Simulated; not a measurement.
# BAs (P1): relaxation of cell and atoms with r2SCAN

Aim: the relaxation of cell and atoms of BAs with r2SCAN.

All numbers are computed with an electronic-structure code; they aren't measurements. Logs are shortened: lines on timing, memory, paths and dates and some standing lists are left out, and cuts for length are marked.

### 1 The cell of the first run

The typed cell holds 2 atoms: a = 3.489 Å, b = 3.414 Å, c = 3.316 Å, α = 59.86°, β = 56.62°, γ = 54.93°.

### 2 Relaxation of cell and atoms, r2SCAN

Input file input.yaml:

```yaml
crystal:
  lattice:
    - [0.11011389, 2.41642116, 2.51496543]
    - [2.28637065, 0.09134265, 2.53373667]
    - [2.26757596, 2.41639772, 0.11013733]
  atoms:
    - { symbol: B, position: [0.0160052, 0.98428124, 0.98121071] }
    - { symbol: As, position: [0.7339948, 0.76571876, 0.76878929] }
hamiltonian:
  xc: r2scan
  pseudopotentials: { kind: paw }
kpoints:
  mp_grid: { grid: [10, 10, 10] }
scf:
  occupations: { method: fermi_dirac, width: 0.05 }
output:
  forces: true
  stress: true
  eigenvalues: true
relax:
  f_tol: 0.01
  max_steps: 40
  cell: { stress_tol: 0.05 }
```

Potentials or basis: built-in PAW.

Launch:

```console
$ dft run input.yaml --threads 2 --pin off --max-ram 5632MiB --backend cpu --events-out ev --progress --plain --runs-dir out
```

The program printed:

```text
Warning: RAYON_NUM_THREADS=2 ignored (pool sized by the plan → 2); use --threads N
Engine: dft, x86_64-unknown-linux-gnu
Pseudopotentials: kind: paw
Pseudopotential: B, paw, valence charge 3, recommended cutoff 500 eV (meta_gga), B.paw
Pseudopotential: As, paw, valence charge 15, recommended cutoff 500 eV (meta_gga), As.paw
Functional definition: r2SCAN
  parameter k0 = 0.174
  parameter k1 = 0.065
  parameter a1 = 4.9479
  exchange = r2scan_x(k0 = k0, k1 = k1, a1 = a1)
  correlation = r2scan_c
Crystal: 2 atoms, lattice volume = 25.976 Å³
Basis set: ecut = 500 eV, 653 PW (Γ), exchange–correlation on 108×100×100 points (64 copies of the dense FFT grid, shifted against one another)
Bands: 13, of which v1, the nominal top of the filled ones, is band 9 counted from 1 (8 counted from 0)
Symmetry: 1 space group operations
Space group: P1 (ITA 1), of the structure as read, at distance tolerance 3.0e-5 Å
k-points: 504 of 1000 (time reversal used)
Non-local potential: B, projectors of the file, l = 0: 2, l = 1: 2, l = 2: 1
Non-local potential: As, projectors of the file, l = 0: 2, l = 1: 2, l = 2: 3, l = 3: 1
PAW form: soft (Blöchl's): semilocal exchange-correlation on the pseudo side does not see the compensation charge
PAW frozen core: B, regenerated for the run's functional (the file was generated under x = pbe(κ = 0.804, μ = 0.2195149727645171), c = pbe(β = 0.06672455060314922))
PAW frozen core: As, regenerated for the run's functional (the file was generated under x = pbe(κ = 0.804, μ = 0.2195149727645171), c = pbe(β = 0.06672455060314922))
PAW one-centre angular grid: B, 302 points (default); XC on 160 Gauss nodes
PAW one-centre angular grid: As, 590 points (default); XC on 160 Gauss nodes
Initial density: superposition of atomic densities (neutral atoms: chi_scale 0, normalization atom), corrected by the library's trained network
Initial wavefunctions: pseudopotential atomic-orbital guess
Functional: x = r2scan, c = r2scan; τ floored in thin density (d = 2e-4 eV/Å³)
SCF iter   1: F=—  HF=-5020.923612 eV  |F-HF|=—  |Δ(HF+E_count)|=         —  Δρ=5.81e-3  dr2=9.32e-3  dr2_τ=1.07e-1  ethr=1.77e-3  ⟨swp⟩=5.5  Hψ=38871  notcnv=0
preconditioner: auto → Kerker (q_TF=auto, 2.567 Å⁻¹)  [metal: Δε(μ)=0.098 eV  Ē_g=13.472 eV  σ=0.050 eV  W_gap=0.44  n_scr=10 (ndim 8)  ℏωp=20.6 eV  f_vac=0.000  D(μ)=0.10/eV (n_scr^D=0)]
SCF iter   2: F=—  HF=-5020.951504 eV  |F-HF|=—  |Δ(HF+E_count)|=   2.79e-2  Δρ=3.41e-3  dr2=2.34e-3  dr2_τ=5.25e-5  ethr=5.18e-5  ⟨swp⟩=2.0  Hψ=17136  notcnv=0
SCF iter   3: F=—  HF=-5020.951374 eV  |F-HF|=—  |Δ(HF+E_count)|=   1.31e-4  Δρ=1.66e-3  dr2=5.65e-4  dr2_τ=1.03e-5  ethr=1.30e-5  ⟨swp⟩=1.0  Hψ=6552  notcnv=0
SCF iter   4: F=—  HF=-5020.951348 eV  |F-HF|=—  |Δ(HF+E_count)|=   2.54e-5  Δρ=3.24e-4  dr2=3.43e-5  dr2_τ=3.83e-7  ethr=3.14e-6  ⟨swp⟩=2.0  Hψ=7965  notcnv=0
SCF iter   5: F=—  HF=-5020.951352 eV  |F-HF|=—  |Δ(HF+E_count)|=   4.00e-6  Δρ=8.20e-5  dr2=2.17e-6  dr2_τ=3.86e-8  ethr=1.91e-7  ⟨swp⟩=2.1  Hψ=8053  notcnv=0
SCF iter   6: F=-5020.951353 eV  HF=-5020.951353 eV  |F-HF|=9.20e-9  |Δ(HF+E_count)|=   5.88e-7  Δρ=1.73e-5  dr2=7.03e-8  dr2_τ=4.78e-9  ethr=5.56e-10  ⟨swp⟩=3.3  Hψ=28380  notcnv=0
SCF 1 converged in 6 iterations: F = -5020.951353 eV  dr2 = 7.03e-8
relax step   1: F+E_penalty+E_count = -5020.95135276 eV  Δ(F+E_penalty+E_count) = +0.000e0 eV  max|allowed force component| = 2.349e0 eV/Å  Δτ_max = 0.0000 Å  P = +8.763 GPa  Ω = 25.976 Å³  (6 SCF iters, dr2 threshold 1.00e-7 eV, accepted)
Crystal: 2 atoms, lattice volume = 26.845 Å³
Basis set: ecut = 500 eV, 673 PW (Γ), exchange–correlation on 108×100×100 points (64 copies of the dense FFT grid, shifted against one another)
Initial density: handed on by an earlier stage of this run
Initial wavefunctions: those handed on with the density
iter 1 solved again at ethr=5.42e-5 eV; its pass at ethr=3.10e-3 eV (dr2=9.76e-3 eV) is discarded
SCF iter   1: F=—  HF=-5021.265147 eV  |F-HF|=—  |Δ(HF+E_count)|=         —  Δρ=7.32e-3  dr2=9.90e-3  dr2_τ=1.46e-2  ethr=5.42e-5  ⟨swp⟩=1.1  Hψ=47676  notcnv=0
preconditioner: auto → none  [insulator: Δε(μ)=0.640 eV  Ē_g=13.262 eV  σ=0.050 eV  W_gap=1.00  n_scr=8 (ndim 8)  ℏωp=20.3 eV  f_vac=0.002  D(μ)=0.00/eV (n_scr^D=0)  ε∞_Penn≈3.3]
SCF iter   2: F=—  HF=-5021.292800 eV  |F-HF|=—  |Δ(HF+E_count)|=   2.77e-2  Δρ=3.69e-3  dr2=1.88e-3  dr2_τ=3.75e-5  ethr=5.42e-5  ⟨swp⟩=2.1  Hψ=10613  notcnv=0
SCF iter   3: F=—  HF=-5021.293416 eV  |F-HF|=—  |Δ(HF+E_count)|=   6.16e-4  Δρ=5.87e-4  dr2=4.64e-5  dr2_τ=2.66e-6  ethr=1.04e-5  ⟨swp⟩=2.0  Hψ=8653  notcnv=0
SCF iter   4: F=—  HF=-5021.293430 eV  |F-HF|=—  |Δ(HF+E_count)|=   1.47e-5  Δρ=1.75e-4  dr2=4.86e-6  dr2_τ=1.97e-7  ethr=2.58e-7  ⟨swp⟩=2.0  Hψ=11089  notcnv=0
SCF iter   5: F=—  HF=-5021.293431 eV  |F-HF|=—  |Δ(HF+E_count)|=   2.81e-7  Δρ=6.24e-5  dr2=5.38e-7  dr2_τ=2.32e-8  ethr=2.70e-8  ⟨swp⟩=2.0  Hψ=11087  notcnv=0
SCF iter   6: F=-5021.293431 eV  HF=-5021.293431 eV  |F-HF|=3.08e-8  |Δ(HF+E_count)|=   4.65e-7  Δρ=1.60e-5  dr2=2.97e-8  dr2_τ=1.62e-9  ethr=1.11e-9  ⟨swp⟩=5.6  Hψ=31479  notcnv=0
SCF 2 converged in 6 iterations: F = -5021.293431 eV  dr2 = 2.97e-8
relax step   2: F+E_penalty+E_count = -5021.29343116 eV  Δ(F+E_penalty+E_count) = -3.421e-1 eV  max|allowed force component| = 6.050e-1 eV/Å  Δτ_max = 0.0631 Å  P = +3.027 GPa  Ω = 26.845 Å³  energy of the carried Pulay correction = -1.261e-4 eV  (6 SCF iters, dr2 threshold 2.00e-7 eV, accepted)
Crystal: 2 atoms, lattice volume = 27.319 Å³
Basis set: ecut = 500 eV, 705 PW (Γ), exchange–correlation on 108×100×100 points (64 copies of the dense FFT grid, shifted against one another)
iter 1 solved again at ethr=2.30e-5 eV; its pass at ethr=3.10e-3 eV (dr2=4.14e-3 eV) is discarded
SCF iter   1: F=—  HF=-5021.326880 eV  |F-HF|=—  |Δ(HF+E_count)|=         —  Δρ=4.52e-3  dr2=4.10e-3  dr2_τ=3.77e-3  ethr=2.30e-5  ⟨swp⟩=2.0  Hψ=50258  notcnv=0
preconditioner: auto → none  [insulator: Δε(μ)=1.119 eV  Ē_g=13.133 eV  σ=0.050 eV  W_gap=1.00  n_scr=8 (ndim 8)  ℏωp=20.1 eV  f_vac=0.002  D(μ)=0.00/eV (n_scr^D=0)  ε∞_Penn≈3.3]
SCF iter   2: F=—  HF=-5021.334493 eV  |F-HF|=—  |Δ(HF+E_count)|=   7.61e-3  Δρ=2.23e-3  dr2=7.03e-4  dr2_τ=1.56e-5  ethr=2.28e-5  ⟨swp⟩=2.0  Hψ=10584  notcnv=0
SCF iter   3: F=—  HF=-5021.334872 eV  |F-HF|=—  |Δ(HF+E_count)|=   3.79e-4  Δρ=5.65e-4  dr2=4.97e-5  dr2_τ=3.31e-6  ethr=3.90e-6  ⟨swp⟩=2.0  Hψ=8480  notcnv=0
SCF iter   4: F=—  HF=-5021.334897 eV  |F-HF|=—  |Δ(HF+E_count)|=   2.55e-5  Δρ=1.23e-4  dr2=2.93e-6  dr2_τ=8.28e-8  ethr=2.76e-7  ⟨swp⟩=2.0  Hψ=10881  notcnv=0
SCF iter   5: F=-5021.334898 eV  HF=-5021.334898 eV  |F-HF|=1.57e-7  |Δ(HF+E_count)|=   6.27e-7  Δρ=3.44e-5  dr2=1.49e-7  dr2_τ=2.93e-9  ethr=1.11e-9  ⟨swp⟩=4.0  Hψ=36838  notcnv=0
SCF 3 converged in 5 iterations: F = -5021.334898 eV  dr2 = 1.49e-7
relax step   3: F+E_penalty+E_count = -5021.33489796 eV  Δ(F+E_penalty+E_count) = -4.147e-2 eV  max|allowed force component| = 2.217e-1 eV/Å  Δτ_max = 0.0237 Å  P = +0.265 GPa  Ω = 27.319 Å³  energy of the carried Pulay correction = -1.930e-4 eV  (5 SCF iters, dr2 threshold 2.00e-7 eV, accepted)
Crystal: 2 atoms, lattice volume = 27.362 Å³
Basis set: ecut = 500 eV, 719 PW (Γ), exchange–correlation on 108×100×100 points (64 copies of the dense FFT grid, shifted against one another)
iter 1 solved again at ethr=1.92e-6 eV; its pass at ethr=3.10e-3 eV (dr2=3.46e-4 eV) is discarded
SCF iter   1: F=—  HF=-5021.340801 eV  |F-HF|=—  |Δ(HF+E_count)|=         —  Δρ=1.39e-3  dr2=3.42e-4  dr2_τ=3.09e-4  ethr=1.92e-6  ⟨swp⟩=2.4  Hψ=49412  notcnv=0
preconditioner: auto → none  [insulator: Δε(μ)=1.371 eV  Ē_g=13.130 eV  σ=0.050 eV  W_gap=1.00  n_scr=8 (ndim 8)  ℏωp=20.1 eV  f_vac=0.002  D(μ)=0.00/eV (n_scr^D=0)  ε∞_Penn≈3.3]
SCF iter   2: F=—  HF=-5021.341243 eV  |F-HF|=—  |Δ(HF+E_count)|=   4.43e-4  Δρ=6.83e-4  dr2=6.32e-5  dr2_τ=7.28e-7  ethr=1.90e-6  ⟨swp⟩=2.0  Hψ=8568  notcnv=0
SCF iter   3: F=—  HF=-5021.341271 eV  |F-HF|=—  |Δ(HF+E_count)|=   2.71e-5  Δρ=1.02e-4  dr2=1.56e-6  dr2_τ=7.10e-8  ethr=3.51e-7  ⟨swp⟩=2.0  Hψ=8561  notcnv=0
SCF iter   4: F=—  HF=-5021.341272 eV  |F-HF|=—  |Δ(HF+E_count)|=   9.56e-7  Δρ=2.95e-5  dr2=2.40e-7  dr2_τ=1.30e-8  ethr=1.11e-9  ⟨swp⟩=7.0  Hψ=37695  notcnv=0
SCF iter   5: F=-5021.341271 eV  HF=-5021.341271 eV  |F-HF|=3.31e-10  |Δ(HF+E_count)|=   3.89e-8  Δρ=6.91e-6  dr2=8.13e-9  dr2_τ=3.28e-10  ethr=1.11e-9  ⟨swp⟩=5.2  Hψ=30372  notcnv=0
SCF 4 converged in 5 iterations: F = -5021.341271 eV  dr2 = 8.13e-9
relax step   4: F+E_penalty+E_count = -5021.34127150 eV  Δ(F+E_penalty+E_count) = -6.374e-3 eV  max|allowed force component| = 4.208e-3 eV/Å  Δτ_max = 0.0077 Å  P = +0.029 GPa  Ω = 27.362 Å³  energy of the carried Pulay correction = -1.991e-4 eV  (5 SCF iters, dr2 threshold 2.00e-7 eV, accepted)
Crystal: 2 atoms, lattice volume = 27.367 Å³
Basis set: ecut = 500 eV, 725 PW (Γ), exchange–correlation on 108×100×100 points (64 copies of the dense FFT grid, shifted against one another)
iter 1 solved again at ethr=1.45e-8 eV; its pass at ethr=3.10e-3 eV (dr2=2.60e-6 eV) is discarded
SCF iter   1: F=—  HF=-5021.341299 eV  |F-HF|=—  |Δ(HF+E_count)|=         —  Δρ=1.15e-4  dr2=3.07e-6  dr2_τ=8.96e-7  ethr=1.45e-8  ⟨swp⟩=2.0  Hψ=43536  notcnv=0
preconditioner: auto → none  [insulator: Δε(μ)=1.373 eV  Ē_g=13.129 eV  σ=0.050 eV  W_gap=1.00  n_scr=8 (ndim 8)  ℏωp=20.1 eV  f_vac=0.002  D(μ)=0.00/eV (n_scr^D=0)  ε∞_Penn≈3.3]
SCF iter   2: F=—  HF=-5021.341301 eV  |F-HF|=—  |Δ(HF+E_count)|=   1.59e-6  Δρ=5.09e-5  dr2=4.32e-7  dr2_τ=5.30e-9  ethr=1.45e-8  ⟨swp⟩=2.0  Hψ=8568  notcnv=0
SCF iter   3: F=-5021.341301 eV  HF=-5021.341301 eV  |F-HF|=4.09e-9  |Δ(HF+E_count)|=   1.89e-8  Δρ=1.11e-5  dr2=2.24e-8  dr2_τ=1.44e-9  ethr=7.42e-10  ⟨swp⟩=5.9  Hψ=31889  notcnv=0
SCF 5 converged in 3 iterations: F = -5021.341301 eV  dr2 = 2.24e-8
relax step   5: F+E_penalty+E_count = -5021.34130103 eV  Δ(F+E_penalty+E_count) = -2.953e-5 eV  max|allowed force component| = 6.843e-5 eV/Å  Δτ_max = 0.0003 Å  P = +0.001 GPa  Ω = 27.367 Å³  energy of the carried Pulay correction = -1.998e-4 eV  (3 SCF iters, dr2 threshold 1.34e-7 eV, accepted)
Basis set: ecut = 500 eV, 725 PW (Γ), exchange–correlation on 100×100×100 points (64 copies of the dense FFT grid, shifted against one another)
Initial wavefunctions: pseudopotential atomic-orbital guess (no wavefunctions were taken with the density)
iter 1 solved again at ethr=2.26e-8 eV; its pass at ethr=3.10e-3 eV (dr2=4.06e-6 eV) is discarded
SCF iter   1: F=—  HF=-5021.341693 eV  |F-HF|=—  |Δ(HF+E_count)|=         —  Δρ=9.35e-5  dr2=2.26e-7  dr2_τ=8.21e-7  ethr=2.26e-8  ⟨swp⟩=3.0  Hψ=53521  notcnv=0
SCF iter   2: F=—  HF=-5021.341699 eV  |F-HF|=—  |Δ(HF+E_count)|=   5.43e-6  Δρ=4.87e-5  dr2=6.60e-8  dr2_τ=6.37e-8  ethr=1.25e-9  ⟨swp⟩=2.0  Hψ=11088  notcnv=0
SCF iter   3: F=—  HF=-5021.341700 eV  |F-HF|=—  |Δ(HF+E_count)|=   1.67e-6  Δρ=1.05e-5  dr2=3.34e-9  dr2_τ=2.60e-9  ethr=3.67e-10  ⟨swp⟩=2.0  Hψ=8568  notcnv=0
SCF iter   4: F=—  HF=-5021.341700 eV  |F-HF|=—  |Δ(HF+E_count)|=   7.22e-8  Δρ=1.13e-6  dr2=1.38e-10  dr2_τ=1.07e-11  ethr=1.86e-11  ⟨swp⟩=2.0  Hψ=11088  notcnv=0
SCF iter   5: F=—  HF=-5021.341700 eV  |F-HF|=—  |Δ(HF+E_count)|=  2.99e-10  Δρ=3.89e-7  dr2=5.20e-11  dr2_τ=2.47e-12  ethr=1.00e-12  ⟨swp⟩=6.7  Hψ=30289  notcnv=0
SCF iter   6: F=-5021.341700 eV  HF=-5021.341700 eV  |F-HF|=4.55e-12  |Δ(HF+E_count)|=  1.27e-11  Δρ=7.53e-8  dr2=5.08e-13  dr2_τ=9.06e-14  ethr=1.00e-12  ⟨swp⟩=5.3  Hψ=24355  notcnv=0
SCF 6 converged in 6 iterations: F = -5021.341700 eV  dr2 = 5.08e-13
relax step   6: F+E_penalty+E_count = -5021.34170048 eV  Δ(F+E_penalty+E_count) = -3.994e-4 eV  max|allowed force component| = 1.376e-4 eV/Å  Δτ_max = 0.0000 Å  P = +0.014 GPa  Ω = 27.367 Å³  stress off target by 3.08e-2 GPa  SCF on the basis re-selected at this cell (its energy is not comparable with the rows above)  (6 SCF iters)
basis re-selected at this cell: Δ(F+E_penalty+E_count) = -3.994e-4 eV, ΔP = +0.013 GPa vs the last step (what re-selecting the basis moved, of the pressure what is left beyond the Pulay correction that the steps carried, after the strain that the cell walked since its last selection, with what the two solves' SCF thresholds leave and, on support functions, any second-order correction that the steps lacked; it is no measure of the basis error at this ecutwfc). The dense FFT grid was sized anew with the basis: this SCF ran on 25×25×25 points, the steps before it on 27×25×25, so part of this shift can come from that change (see relax.cell in the input reference). This SCF's stress stands 3.08e-2 GPa from its target on what of the cell is left free (relax.cell.stress_tol is 5.00e-2 GPa) and its largest allowed force component is 1.38e-4 eV/Å (relax.f_tol is 1.00e-2 eV/Å): within both
SCF converged after 6 iterations
Free energy (F): -5021.341700 eV
Harris-Foulkes:  -5021.341700 eV  (|F-HF|=4.55e-12)
Internal energy: -5021.341700 eV  (E = F + TS)
E sigma→0 (E₀):  -5021.341700 eV
Entropy (-TS):   -0.000000 eV (-0.000 meV/atom)
Fermi energy:    11.640227 eV
--- Per-component energies (eV) ---
  E_band       = -223.662995
  E_kinetic    = 151.413538
  E_local      = -1698.025881  (includes V_loc(G=0)·N_el)
  E_nonlocal   = -657.627697
  E_hartree    = 942.493695
  E_xc         = -105.606223
  E_vxc        = -125.552942  (∫ρ·V_xc dr)
  E_paw        = -1929.156349  (= ΣΔE_a)
  E_vpaw       = 214.895098  (= ΣTr[D̂ρ^β])
  E_aug_tail   = -0.000007  (compensation charges beyond the density's cutoff)
  E_vtau       = 6.247502  (kinetic-family band-sum trace: ∫τ·v_τ [+ j·A + Jᵃ·Aᵃ] dr)
  E_ewald      = -1723.356927
  E_core_change = -1.475850  (= ΣΔE_core)
  E_smearing   = -0.000000  (= −TS)
  E_closure    = -0.000000  (closes the sum)
  Σ components = -5021.341700   (vs F -5021.341700, Δ=0.00e0)
--- Forces (eV/Å), atoms counted from 1 ---
  atom   1  B      0.00000741    -0.00013763    -0.00003571
  atom   2  As    -0.00000745     0.00013753     0.00003562
  max |Σ_I F_I| component: 9.25e-8 eV/Å
--- Stress (GPa, compression-positive) ---
        0.029908      -0.002502      -0.004680
       -0.002502       0.008903      -0.004867
       -0.004680      -0.004867       0.002199
  P = ⅓ Tr σ = 0.0137 GPa (0.137 kbar)
--- Band table (eV; the first three rows and the last of 504) ---
  k-point 0: bands = ["-25.6424", "-25.6424", "-25.6424", "-25.6139", "-25.6139", "-5.1542", "10.9697", "10.9701", "10.9710", "14.4066", "14.4073", "14.4078", "16.0333"]
  k-point 1: bands = ["-25.6421", "-25.6416", "-25.6416", "-25.6138", "-25.6138", "-4.9821", "9.5006", "10.6490", "10.6500", "14.6323", "14.8307", "14.8311", "16.9261"]
  k-point 2: bands = ["-25.6412", "-25.6395", "-25.6395", "-25.6136", "-25.6135", "-4.4744", "7.0222", "10.0392", "10.0404", "14.4431", "15.5969", "15.5973", "18.6830"]
  k-point 503: bands = ["-25.6390", "-25.6356", "-25.6356", "-25.6114", "-25.6114", "-2.1410", "1.7577", "9.0374", "9.0388", "13.9108", "16.0289", "16.0299", "20.5542"]
--- Relaxed structure (5 steps of the walk, 5 accepted, 1 SCFs on fresh bases) ---
  F+E_penalty+E_count = -5021.34170048 eV   max|allowed force component| = 1.376e-4 eV/Å   (the final SCF, on the basis selected at the relaxed cell)
  cell:  # Å, volume = 27.3673 Å³
    - [4.723313817776853e-5, 2.391939638070122, 2.3920115610746846]
    - [2.391707720304959, 5.73097225083502e-5, 2.392010127848605]
    - [2.39169362428217, 2.3919227230271707, 7.276026025912485e-5]
  atoms:
    - { symbol: B, position: [6.285288323137905e-7, 0.9999985653769271, 0.9999988233829475] }
    - { symbol: As, position: [0.7499993714711674, 0.7500014346230732, 0.750001176617053] }
```

Wall time 2.3 min (2 threads of Intel Xeon at 2.70GHz, shared host); peak memory 0.7 GiB.

Results:

```
Free energy                            : -5021.3417 eV
Relaxed volume                         : 13.68 Å³/atom
Relaxed cell                           : a = 3.383 Å, b = 3.383 Å, c = 3.383 Å, α = 60.00°, β = 60.00°, γ = 60.00°
Space group after relaxing (to 0.05 Å) : F-43m (No. 216)
Energy gained by relaxing              : 195.2 meV/atom
Ionic steps                            : 6
Pressure after relaxing                : 0.0 GPa
Band gap on the k mesh                 : 1.37 eV, indirect (least direct gap 3.44 eV)
```

Step by step:
| step | energy change (eV) | largest force (eV/Å) | volume (Å³) |
| --- | --- | --- | --- |
| 1 | 0.0000 | 2.4073 | 25.98 |
| 2 | -0.3421 | 0.7395 | 26.85 |
| 3 | -0.3835 | 0.2388 | 27.32 |
| 4 | -0.3899 | 0.0042 | 27.36 |
| 5 | -0.3899 | 0.0001 | 27.37 |
| 6 | -0.3903 | 0.0001 | 27.37 |

Final structure:
```yaml
crystal:
  lattice:
    - [0.00005, 2.39194, 2.39201]
    - [2.39171, 0.00006, 2.39201]
    - [2.39169, 2.39192, 0.00007]
  atoms:
    - { symbol: B, position: [0.00000, 0.00000, 0.00000] }
    - { symbol: As, position: [0.75000, 0.75000, 0.75000] }
```

Caveat: the plane-wave basis is chosen anew once the cell has moved, so the energies of steps on either side of that aren't comparable; the PAW data sets come from PBE, with cores solved anew for the run's functional, which leaves a small shift of forces and pressure. Zero-point motion and thermal expansion aren't in these numbers.
